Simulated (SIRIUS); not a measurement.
# BaO (Fm-3m) in SIRIUS: settings compared

One crystal, BaO, is run at these levels: PBE, PBEsol; tasks: single point.

All numbers are computed with SIRIUS, more than one build; they aren't measurements. Logs are shortened: lines on timing, memory, paths and dates and some standing lists are left out, and cuts for length are marked. The log counts tension as positive stress, the text compression.

### 1 The structure

The structure is cubic, space group Fm-3m (No. 225). Conventional cell: a = 5.500 Å, b = 5.500 Å, c = 5.500 Å, α = 90.00°, β = 90.00°, γ = 90.00°. Ba (site symmetry m-3m) has 6 O at 2.75 Å as nearest neighbours. O (site symmetry m-3m) is surrounded by 6 Ba at 2.75 Å.

### 2 Single point, PBE (atoms moved at random, drawn with an rms of 0.05 Å)

sirius.json

```json
{
  "control": {
    "processing_unit": "cpu",
    "verbosity": 2,
    "num_bands_to_print": 15,
    "print_forces": true,
    "print_stress": true
  },
  "parameters": {
    "electronic_structure_method": "pseudopotential",
    "xc_functionals": ["XC_GGA_X_PBE", "XC_GGA_C_PBE"],
    "gk_cutoff": 9.2,
    "pw_cutoff": 18.4,
    "ngridk": [8, 8, 8],
    "shiftk": [0, 0, 0],
    "smearing": "fermi_dirac",
    "smearing_width": 0.0018374661,
    "num_bands": 15,
    "num_mag_dims": 0,
    "num_dft_iter": 100,
    "energy_tol": 1e-08,
    "density_tol": 1e-06
  },
  "iterative_solver": {
    "type": "davidson",
    "min_tolerance": 1e-10
  },
  "mixer": {
    "type": "anderson",
    "beta": 0.7,
    "max_history": 8
  },
  "settings": {
    "tol_ne": 1e-10
  },
  "unit_cell": {
    "lattice_vectors": [
      [0.0, 5.196746842721, 5.196746842721],
      [5.196746842721, 0.0, 5.196746842721],
      [5.196746842721, 5.196746842721, 0.0]
    ],
    "atom_coordinate_units": "lattice",
    "atom_types": ["Ba", "O"],
    "atom_files": {
      "O": "O.json",
      "Ba": "Ba.json"
    },
    "atoms": {
      "Ba": [
        [-0.012264, 0.010416, 0.005995]
      ],
      "O": [
        [0.50332, 0.50623, 0.503188]
      ]
    }
  }
}
```

Potentials or basis: PseudoDojo 0.4.1 PBE standard (scalar relativistic).

Launch:

```bash
$ upf_to_json O.upf
$ upf_to_json Ba.upf
$ OMP_NUM_THREADS=1 sirius.scf --input=sirius.json --output=out.json --task=0
```

The program printed:

```text
[info] SIRIUS version : 7.10.0
[info] number of MPI ranks           : 1
[info] MPI grid                      : 1 1
[info] maximum number of OMP threads : 1
[fft] FFT context for density and potential
[fft] =====================================
[fft]   comm size                             : 1
[fft]   plane wave cutoff                     : 18.4
[fft]   grid size                             : 48 48 48   total : 110592
[fft]   grid limits                           : -23 24   -23 24   -23 24
[fft]   number of G-vectors within the cutoff : 14802
[fft]   local number of G-vectors             : 14802
[fft]   number of G-shells                    : 805
[fft] FFT context for coarse grid
[fft] =====================================
[fft]   comm size                             : 1
[fft]   plane wave cutoff                     : 18.4
[fft]   grid size                             : 48 48 48   total : 110592
[fft]   grid limits                           : -23 24   -23 24   -23 24
[fft]   number of G-vectors within the cutoff : 14802
[fft]   local number of G-vectors             : 14802
[fft]   number of G-shells                    : 805
[unit cell] lattice vectors
[unit cell]   a1 :       0.0000000000      5.1967468427      5.1967468427
[unit cell]   a2 :       5.1967468427      0.0000000000      5.1967468427
[unit cell]   a3 :       5.1967468427      5.1967468427      0.0000000000
[unit cell] reciprocal lattice vectors
[unit cell]   b1 :      -0.6045306321      0.6045306321      0.6045306321
[unit cell]   b2 :       0.6045306321     -0.6045306321      0.6045306321
[unit cell]   b3 :       0.6045306321      0.6045306321     -0.6045306321
[unit cell] unit cell volume :       280.68853788 [a.u.^3]
[unit cell] 1/sqrt(omega)    :         0.05968809
[unit cell] MT volume        :         0.00000000 ( 0.00%)
[unit cell] IT volume        :       280.68853788 (100.00%)
[unit cell] number of atom types : 2
[unit cell] type id : 0 symbol : Ba mt_radius :  19.570000 num_atoms : 1
[unit cell] type id : 1 symbol :  O mt_radius :   9.350000 num_atoms : 1
[unit cell] total number of atoms : 2
[unit cell] number of symmetry classes : 2
[unit cell] number of PAW atoms : 0
[unit cell] atom id  type id  class id             position                      vector_field
[unit cell] ------------------------------------------------------------------------------------------
[unit cell]      0        0        0     -0.01226   0.01042   0.00600      0.00000   0.00000   0.00000
[unit cell]      1        1        1      0.50332   0.50623   0.50319      0.00000   0.00000   0.00000
[unit cell] atom id         position (Cartesian, a.u.)
[unit cell] ---------------------------------------------
[... 383 lines left out ...]
[find] xc contribution                :     -10.93386618
[find] ewald contribution             :     -36.28343311
[find] PAW contribution               :       0.00000000
[find] smearing (-TS)                 :      -0.00000000
[find] SCF correction                 :      -0.00000002
[find] Total energy                   :     -44.72945271 (Ha),     -89.45890543 (Ry)
[find] Free energy (E-TS)             :     -44.72945271 (Ha),     -89.45890543 (Ry)
[find] band gap (eV)                  :       1.95056855
[find] Efermi                         :       0.36626420
[find] iteration : 17, RMS : 6.609522401922e-10, energy difference : -9.947598300641e-14
[find] Hartree energy of density residual : 2.786540904766e-17
[find] bands are converged : false
[find] iterative solver converged : true
[find] converged after 18 SCF iterations!
[find] Charges and magnetic moments
[find] --------------------------------------------------------------------------------
[find] total charge          : 16.000000
[find] Energy
[find] --------------------------------------------------------------------------------
[find] valence_eval_sum               :      -0.34770736
[find] <rho|V^{XC}>                   :      -9.98947753
[find] <rho|E^{XC}>                   :     -10.93386618
[find] <mag|B^{XC}>                   :       0.00000000
[find] <rho|V^{H}>                    :      14.30784715
[find] one-electron contribution      :      -4.66607698 (Ha),      -9.33215396 (Ry)
[find] hartree contribution           :       7.15392357
[find] xc contribution                :     -10.93386618
[find] ewald contribution             :     -36.28343311
[find] PAW contribution               :       0.00000000
[find] smearing (-TS)                 :      -0.00000000
[find] SCF correction                 :      -0.00000002
[find] Total energy                   :     -44.72945271 (Ha),     -89.45890543 (Ry)
[find] Free energy (E-TS)             :     -44.72945271 (Ha),     -89.45890543 (Ry)
[find] band gap (eV)                  :       1.95056855
[find] Efermi                         :       0.36626420
[ground_state] === stress tensor components [kbar] ===
[ground_state] === stress_kin ===
[ground_state] -12295.330619   -0.420357   -0.375344
[ground_state]    -0.420357-12296.760890    0.684253
[ground_state]    -0.375344    0.684253-12296.344476
[ground_state] === stress_har ===
[ground_state] -2497.345694   -3.220870   -2.872918
[ground_state]    -3.220870-2501.157002    5.251167
[ground_state]    -2.872918    5.251167-2500.046130
[ground_state] === stress_ewald ===
[ground_state] 12682.716973   -6.641687   -5.923642
[ground_state]    -6.64168712672.860174   10.830796
[ground_state]    -5.923642   10.83079612675.734191
[ground_state] === stress_vloc ===
[ground_state]  2280.716726   10.159869    9.061897
[ground_state]    10.159869 2294.852008  -16.565982
[ground_state]     9.061897  -16.565982 2290.731328
[ground_state] === stress_xc ===
[ground_state]  -855.139159   -0.024266   -0.021748
[ground_state]    -0.024266 -855.189865    0.039491
[ground_state]    -0.021748    0.039491 -855.175094
[ground_state] === stress_core ===
[ground_state]  3955.977469    0.000916    0.001530
[ground_state]     0.000916 3955.976104   -0.001005
[ground_state]     0.001530   -0.001005 3955.976492
[ground_state] === stress_nonloc ===
[ground_state] -3309.185251    0.114515    0.102203
[ground_state]     0.114515-3308.794099   -0.186375
[ground_state]     0.102203   -0.186375-3308.907990
[ground_state] === stress_us_nl ===
[ground_state] -3309.185251    0.114515    0.102203
[ground_state]     0.114515-3308.794099   -0.186375
[ground_state]     0.102203   -0.186375-3308.907990
[ground_state] === stress_total ===
[ground_state]   -37.589554   -0.031878   -0.028023
[ground_state]    -0.031878  -38.213570    0.052345
[ground_state]    -0.028023    0.052345  -38.031678
[ground_state] ==== total Forces in Ha/bohr =====
[ground_state] atom:    0, force:      -0.0002519      0.0004694      0.0004164
[ground_state] atom:    1, force:       0.0002516     -0.0004695     -0.0004166
[ground_state] ==== ultrasoft contribution from Qij =====
[ground_state] atom:    0, force:       0.0000000      0.0000000      0.0000000
[ground_state] atom:    1, force:       0.0000000      0.0000000      0.0000000
[ground_state] ==== non-local contribution from Beta-projector =====
[ground_state] atom:    0, force:      -0.0013325      0.0024354      0.0021724
[ground_state] atom:    1, force:      -0.0010712      0.0019529      0.0017432
[ground_state] ==== contribution from local potential =====
[ground_state] atom:    0, force:       0.0335405     -0.0613827     -0.0547317
[ground_state] atom:    1, force:      -0.0310938      0.0569148      0.0507454
[ground_state] ==== contribution from core density =====
[ground_state] atom:    0, force:      -0.0000015      0.0000033      0.0000028
[ground_state] atom:    1, force:      -0.0000417      0.0000762      0.0000675
[ground_state] ==== Ewald forces from ions =====
[ground_state] atom:    0, force:      -0.0324583      0.0594134      0.0529728
[ground_state] atom:    1, force:       0.0324583     -0.0594134     -0.0529728
[~DFT_ground_state] local op. applied: 153801
[~DFT_ground_state] evp. work count: 42047.9
[~DFT_ground_state] number of iterative solver steps: 11441
```

Run time: 5.6 min. Hardware: 1 thread of Arm Neoverse V2, shared host; peak memory 1.7 GiB.

Results:

| Quantity | Value |
| --- | --- |
| Free energy | -1217.1504 eV |
| Pressure | 3.8 GPa |
| Largest force | 0.035 eV/Å |
| Band gap on the k mesh | 1.95 eV |

Forces on the atoms (eV/Å):
```
Ba  -0.013  0.024  0.021
O    0.013 -0.024 -0.021
```

Caveat: this release of the barium file is off; spin-orbit coupling is left out, which moves the levels of the heavy elements. A k mesh can miss the band edges.

### 3 Single point, PBE

Edit sirius.json of step 2 so:

```diff
@@ -49,6 +49,6 @@
       "Ba": [
-        [-0.012264, 0.010416, 0.005995]
+        [0.0, 0.0, 0.0]
       ],
       "O": [
-        [0.50332, 0.50623, 0.503188]
+        [0.5, 0.5, 0.5]
       ]
```

Potentials or basis: PseudoDojo 0.4.1 PBE standard (scalar relativistic).

Launch:

```bash
$ upf_to_json O.upf
$ upf_to_json Ba.upf
$ OMP_NUM_THREADS=1 sirius.scf --input=sirius.json --output=out.json --task=0
```

The program printed:

```text
[info] SIRIUS version : 7.10.0
[info] number of MPI ranks           : 1
[info] MPI grid                      : 1 1
[info] maximum number of OMP threads : 1
[fft] FFT context for density and potential
[fft] =====================================
[fft]   comm size                             : 1
[fft]   plane wave cutoff                     : 18.4
[fft]   grid size                             : 48 48 48   total : 110592
[fft]   grid limits                           : -23 24   -23 24   -23 24
[fft]   number of G-vectors within the cutoff : 14802
[fft]   local number of G-vectors             : 14802
[fft]   number of G-shells                    : 805
[fft] FFT context for coarse grid
[fft] =====================================
[fft]   comm size                             : 1
[fft]   plane wave cutoff                     : 18.4
[fft]   grid size                             : 48 48 48   total : 110592
[fft]   grid limits                           : -23 24   -23 24   -23 24
[fft]   number of G-vectors within the cutoff : 14802
[fft]   local number of G-vectors             : 14802
[fft]   number of G-shells                    : 805
[unit cell] lattice vectors
[unit cell]   a1 :       0.0000000000      5.1967468427      5.1967468427
[unit cell]   a2 :       5.1967468427      0.0000000000      5.1967468427
[unit cell]   a3 :       5.1967468427      5.1967468427      0.0000000000
[unit cell] reciprocal lattice vectors
[unit cell]   b1 :      -0.6045306321      0.6045306321      0.6045306321
[unit cell]   b2 :       0.6045306321     -0.6045306321      0.6045306321
[unit cell]   b3 :       0.6045306321      0.6045306321     -0.6045306321
[unit cell] unit cell volume :       280.68853788 [a.u.^3]
[unit cell] 1/sqrt(omega)    :         0.05968809
[unit cell] MT volume        :         0.00000000 ( 0.00%)
[unit cell] IT volume        :       280.68853788 (100.00%)
[unit cell] number of atom types : 2
[unit cell] type id : 0 symbol : Ba mt_radius :  19.570000 num_atoms : 1
[unit cell] type id : 1 symbol :  O mt_radius :   9.350000 num_atoms : 1
[unit cell] total number of atoms : 2
[unit cell] number of symmetry classes : 2
[unit cell] number of PAW atoms : 0
[unit cell] atom id  type id  class id             position                      vector_field
[unit cell] ------------------------------------------------------------------------------------------
[unit cell]      0        0        0      0.00000   0.00000   0.00000      0.00000   0.00000   0.00000
[unit cell]      1        1        1      0.50000   0.50000   0.50000      0.00000   0.00000   0.00000
[unit cell] atom id         position (Cartesian, a.u.)
[unit cell] ---------------------------------------------
[... 407 lines left out ...]
[find] one-electron contribution      :      -4.65849266 (Ha),      -9.31698531 (Ry)
[find] hartree contribution           :       7.15022229
[find] xc contribution                :     -10.93364794
[find] ewald contribution             :     -36.28756658
[find] PAW contribution               :       0.00000000
[find] smearing (-TS)                 :      -0.00000000
[find] SCF correction                 :      -0.00000001
[find] Total energy                   :     -44.72948489 (Ha),     -89.45896978 (Ry)
[find] Free energy (E-TS)             :     -44.72948489 (Ha),     -89.45896978 (Ry)
[find] band gap (eV)                  :       1.93808363
[find] Efermi                         :       0.36591119
[ground_state] === stress tensor components [kbar] ===
[ground_state] === stress_kin ===
[ground_state] -12295.600802    0.000000    0.000000
[ground_state]     0.000000-12295.600802   -0.000000
[ground_state]     0.000000   -0.000000-12295.600802
[ground_state] === stress_har ===
[ground_state] -2498.223081    0.000000    0.000000
[ground_state]     0.000000-2498.223081   -0.000000
[ground_state]     0.000000   -0.000000-2498.223081
[ground_state] === stress_ewald ===
[ground_state] 12678.547977   -0.000000    0.000000
[ground_state]    -0.00000012678.547977    0.000000
[ground_state]     0.000000    0.00000012678.547977
[ground_state] === stress_vloc ===
[ground_state]  2285.964691   -0.000000    0.000000
[ground_state]    -0.000000 2285.964691    0.000000
[ground_state]     0.000000    0.000000 2285.964691
[ground_state] === stress_xc ===
[ground_state]  -855.240146    0.000000    0.000000
[ground_state]     0.000000 -855.240146   -0.000000
[ground_state]     0.000000   -0.000000 -855.240146
[ground_state] === stress_core ===
[ground_state]  3955.980145   -0.000000    0.000000
[ground_state]    -0.000000 3955.980145    0.000000
[ground_state]     0.000000    0.000000 3955.980145
[ground_state] === stress_nonloc ===
[ground_state] -3309.071928    0.000000   -0.000000
[ground_state]     0.000000-3309.071928   -0.000000
[ground_state]    -0.000000   -0.000000-3309.071928
[ground_state] === stress_us_nl ===
[ground_state] -3309.071928    0.000000   -0.000000
[ground_state]     0.000000-3309.071928   -0.000000
[ground_state]    -0.000000   -0.000000-3309.071928
[ground_state] === stress_total ===
[ground_state]   -37.643143   -0.000000    0.000000
[ground_state]    -0.000000  -37.643143    0.000000
[ground_state]     0.000000    0.000000  -37.643143
[ground_state] ==== total Forces in Ha/bohr =====
[ground_state] atom:    0, force:       0.0000000      0.0000000      0.0000000
[ground_state] atom:    1, force:       0.0000000      0.0000000      0.0000000
[ground_state] ==== ultrasoft contribution from Qij =====
[ground_state] atom:    0, force:       0.0000000      0.0000000      0.0000000
[ground_state] atom:    1, force:       0.0000000      0.0000000      0.0000000
[ground_state] ==== non-local contribution from Beta-projector =====
[ground_state] atom:    0, force:       0.0000000      0.0000000      0.0000000
[ground_state] atom:    1, force:       0.0000000      0.0000000      0.0000000
[ground_state] ==== contribution from local potential =====
[ground_state] atom:    0, force:       0.0000000      0.0000000      0.0000000
[ground_state] atom:    1, force:       0.0000000      0.0000000      0.0000000
[ground_state] ==== contribution from core density =====
[ground_state] atom:    0, force:       0.0000000      0.0000000      0.0000000
[ground_state] atom:    1, force:       0.0000000      0.0000000      0.0000000
[ground_state] ==== Ewald forces from ions =====
[ground_state] atom:    0, force:       0.0000000      0.0000000      0.0000000
[ground_state] atom:    1, force:       0.0000000      0.0000000      0.0000000
[~DFT_ground_state] local op. applied: 17049
[~DFT_ground_state] evp. work count: 4673.68
[~DFT_ground_state] number of iterative solver steps: 1204
```

Run time: 39 s. Hardware: 1 thread of Arm Neoverse V2, shared host; peak memory 0.31 GiB.

Results:

- Free energy: -1217.1513 eV
- Pressure: 3.8 GPa
- Band gap on the k mesh: 1.94 eV

Caveat: this release of the barium file is off; spin-orbit coupling is left out, which moves the levels of the heavy elements. A k mesh can miss the band edges.

### 4 Single point, PBEsol

Edit sirius.json of step 3 so:

```diff
@@ -10,3 +10,3 @@
     "electronic_structure_method": "pseudopotential",
-    "xc_functionals": ["XC_GGA_X_PBE", "XC_GGA_C_PBE"],
+    "xc_functionals": ["XC_GGA_X_PBE_SOL", "XC_GGA_C_PBE_SOL"],
     "gk_cutoff": 9.2,
@@ -33,3 +33,4 @@
   "settings": {
-    "tol_ne": 1e-10
+    "tol_ne": 1e-10,
+    "pseudo_grid_cutoff": 6.5
   },
@@ -44,4 +45,4 @@
     "atom_files": {
-      "O": "O.json",
-      "Ba": "Ba.json"
+      "Ba": "Ba.json",
+      "O": "O.json"
     },
```

Potentials or basis: PseudoDojo 0.4.1 PBEsol standard (scalar relativistic).

Launch:

```bash
$ upf_to_json Ba.upf
$ upf_to_json O.upf
$ OMP_NUM_THREADS=1 sirius.scf --input=sirius.json --output=out.json --task=0
```

Wall time 69 s (1 thread of Intel Xeon Platinum 8175M at 2.50GHz (Skylake/Cascade Lake), shared host); peak memory 0.29 GiB.

The run converged. Its results:

| Quantity | Value |
| --- | --- |
| Free energy | -1215.9198 eV |
| Pressure | 0.3 GPa |
| Band gap on the k mesh | 1.83 eV |

Caveat: this release of the barium file is off; spin-orbit coupling is left out, which moves the levels of the heavy elements.

### 5 The runs side by side

```csv
level,potentials or basis,cell,radial cutoff for the potentials' integrals,gap on the mesh (eV),pressure (GPa)
PBE,PseudoDojo 0.4.1 PBE standard (scalar relativistic),"atoms moved at random, drawn with an rms of 0.05 Å",-,1.95,3.8
PBE,PseudoDojo 0.4.1 PBE standard (scalar relativistic),as given,-,1.94,3.8
PBEsol,PseudoDojo 0.4.1 PBEsol standard (scalar relativistic),as given,6.5 bohr,1.83,0.3
```

Alike in all rows: task single point; no spin polarisation; k mesh 8 × 8 × 8; cutoff (eV) 1152; smearing fermi-dirac 0.05 eV.

Caveats: this release of the barium file is off; spin-orbit coupling is left out, which moves the levels of the heavy elements.

Total energies depend on the potentials used, so only differences within one code and one set of settings carry meaning.
